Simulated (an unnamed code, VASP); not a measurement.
One calculation of C3N4, two programs

The input POSCAR:

```
C3N4
1.0
    7.1345423322      0.0000000000      0.0000000000
   -3.5672711661      6.1786949041      0.0000000000
    0.0000000000      0.0000000000      7.0398900000
C N
12 16
Direct
    0.0951920000      0.5475960000      0.0000000000
    0.4524040000      0.9048080000      0.0000000000
    0.4524040000      0.5475960000      0.0000000000
    0.7793750000      0.5587500000      0.0000000000
    0.7793750000      0.2206250000      0.0000000000
    0.4412500000      0.2206250000      0.0000000000
    0.1124745000      0.2249490000      0.5000000000
    0.1124745000      0.8875255000      0.5000000000
    0.7750510000      0.8875255000      0.5000000000
    0.7863990000      0.2136010000      0.5000000000
    0.4272020000      0.2136010000      0.5000000000
    0.7863990000      0.5727980000      0.5000000000
    0.3333333333      0.6666666667      0.0000000000
    0.6684290000      0.0052730000      0.0000000000
    0.3368440000      0.3315710000      0.0000000000
    0.9947270000      0.6631560000      0.0000000000
    0.6666666667      0.3333333333      0.0000000000
    0.0019530000      0.3297450000      0.5000000000
    0.3277920000      0.9980470000      0.5000000000
    0.6702550000      0.6722080000      0.5000000000
    0.0000000000      0.0000000000      0.5000000000
    0.6666666667      0.3333333333      0.5000000000
    0.9947270000      0.3315710000      0.0000000000
    0.3368440000      0.0052730000      0.0000000000
    0.6684290000      0.6631560000      0.0000000000
    0.6702550000      0.9980470000      0.5000000000
    0.3277920000      0.3297450000      0.5000000000
    0.0019530000      0.6722080000      0.5000000000
```

File INCAR.step1:

```
PREC = Accurate
ENCUT = 520
ISMEAR = -1
SIGMA = 0.02
LREAL = Auto
LASPH = True
NELM = 60
NBANDS = 84
GGA = PE
ALGO = Normal
EDIFF = 1E-4
LWAVE = True
LCHARG = False
```

The input INCAR.step2:

```
PREC = Accurate
ENCUT = 520
EDIFF = 1E-8
ISMEAR = -1
SIGMA = 0.02
LREAL = Auto
LASPH = True
NELM = 60
ALGO = Normal
ISIF = 2
LWAVE = False
LCHARG = False
METAGGA = R2SCAN
LMIXTAU = True
LEFG = True
NBANDS = 84
ISTART = 1
```

File KPOINTS:

```
Automatic mesh
0
Gamma
  5 5 4
```

Input for the unnamed code:

```yaml
crystal:
  lattice:
    - [7.1345423322, 0.0, 0.0]
    - [-3.5672711661, 6.1786949041, 0.0]
    - [0.0, 0.0, 7.03989]
  atoms:
    - { symbol: C, position: [0.095192, 0.547596, 0.0] }
    - { symbol: C, position: [0.452404, 0.904808, 0.0] }
    - { symbol: C, position: [0.452404, 0.547596, 0.0] }
    - { symbol: C, position: [0.779375, 0.55875, 0.0] }
    - { symbol: C, position: [0.779375, 0.220625, 0.0] }
    - { symbol: C, position: [0.44125, 0.220625, 0.0] }
    - { symbol: C, position: [0.1124745, 0.224949, 0.5] }
    - { symbol: C, position: [0.1124745, 0.8875255, 0.5] }
    - { symbol: C, position: [0.775051, 0.8875255, 0.5] }
    - { symbol: C, position: [0.786399, 0.213601, 0.5] }
    - { symbol: C, position: [0.427202, 0.213601, 0.5] }
    - { symbol: C, position: [0.786399, 0.572798, 0.5] }
    - { symbol: "N", position: [0.3333333333, 0.6666666667, 0.0] }
    - { symbol: "N", position: [0.668429, 0.005273, 0.0] }
    - { symbol: "N", position: [0.336844, 0.331571, 0.0] }
    - { symbol: "N", position: [0.994727, 0.663156, 0.0] }
    - { symbol: "N", position: [0.6666666667, 0.3333333333, 0.0] }
    - { symbol: "N", position: [0.001953, 0.329745, 0.5] }
    - { symbol: "N", position: [0.327792, 0.998047, 0.5] }
    - { symbol: "N", position: [0.670255, 0.672208, 0.5] }
    - { symbol: "N", position: [0.0, 0.0, 0.5] }
    - { symbol: "N", position: [0.6666666667, 0.3333333333, 0.5] }
    - { symbol: "N", position: [0.994727, 0.331571, 0.0] }
    - { symbol: "N", position: [0.336844, 0.005273, 0.0] }
    - { symbol: "N", position: [0.668429, 0.663156, 0.0] }
    - { symbol: "N", position: [0.670255, 0.998047, 0.5] }
    - { symbol: "N", position: [0.327792, 0.329745, 0.5] }
    - { symbol: "N", position: [0.001953, 0.672208, 0.5] }
kpoints:
  mp_grid: { grid: [5, 5, 4] }
scf:
  occupations: { method: fermi_dirac, width: 0.02 }
hamiltonian:
  xc: r2scan
  pseudopotentials: { kind: paw }
output:
  forces: true
  stress: true
  populations: true
  efg:
    quadrupole_moments_barn: { "N": 0.02044 }
    contact_densities: true
```

Alike in both runs: task electric field gradients; functional r2SCAN; k mesh 5 × 5 × 4; occupations fermi-dirac, width 0.02 eV; no spin polarisation.

```csv
,VASP,unnamed code
version,VASP 6.6.1,unnamed code
potentials or method,"VASP PAW PBE potentials, release 64 (C, N)","plane-wave PAW, scalar-relativistic"
plane-wave cutoff (eV),520,500
valence electrons in the cell,128,128
```

VASP gave:

```
gap on the k mesh at the Fermi level (eV)                      : 1.55
pressure (GPa)                                                 : -3.5
largest component of the traceless stress (GPa)                : 2.50
rms of the force components (eV/Å)                             : 0.124
Vzz of the field gradient on the site that differs most (V/Å²) : -37.5
```

**Question.** Estimate the unnamed code's values.

**Answer.** gap on the k mesh at the Fermi level (eV): 1.59; pressure (GPa): -4.3; largest component of the traceless stress (GPa): 3.59; rms of the force components (eV/Å): 0.174; Vzz of the field gradient on the site that differs most (V/Å²): -28.6.

Atom by atom the forces differ by 0.050 eV/Å (rms over components).

Caveats: the PAW data sets were made with another functional, which shifts forces and pressure a little (VASP); an odd mesh through Γ misses points on the zone boundary, where band edges often lie. r2SCAN opens gaps a little over a GGA but as a rule still falls short of measured ones.

Time and hardware:

|  | unnamed code | VASP |
| --- | --- | --- |
| wall time | 118 s | not given |
| run on | 1 thread | 1 core |
| processor | Arm Neoverse V1 | Intel Xeon Platinum 8559C (Emerald Rapids) |
| launch command | `dft run input.yaml --threads 1 --pin off --max-ram 2560MiB --backend cpu --events-out ev --progress --plain --runs-dir out` | `mpirun -np 1 vasp_std > vasp.out` |

Each run was timed once on a host shared with other jobs, which can slow it. A time includes anything else that the run computed. The unnamed code was a development build.
